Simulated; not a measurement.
Crystal: TiAu.

```
Au Ti
1.0
     4.61507    0.00000    0.00000
     0.00000    2.95519    0.00000
     0.00000    0.00000    4.94751
Au Ti
2 2
Direct
  0.75000 0.50000 0.67589
  0.25000 0.50000 0.32411
  0.75000 0.00000 0.17981
  0.25000 0.00000 0.82019
```

The cell is a database's computed one.

Base run:

* Program: an electronic-structure code
* Functional: LDA
* Potentials or basis: all-electron LAPW, scalar-relativistic
* Cutoff: 229 eV
* Density cutoff: 916 eV
* Basis error allowed: 0.002 eV/atom
* k mesh: 6 × 9 × 6
* Occupations: fermi-dirac, width 0.05 eV
* Spin: no spin polarisation

Its results: pressure -10.3 GPa; largest force 0.335 eV/Å.

Task: The run is repeated on the same cell with these changes: functional from LDA to r2SCAN. What comes out?

Result: Pressure -2.5 GPa; largest force 0.362 eV/Å.

Not every run made on this cell is shown here.

Wall-clock times with 4 atoms in the input: LDA band structure, 63 s; r2SCAN band structure, 72 s. They ran on 2 threads of Arm Neoverse V1. The times give a sense of scale, and aren't a controlled comparison. The hosts were shared with other jobs. The program was a development build.
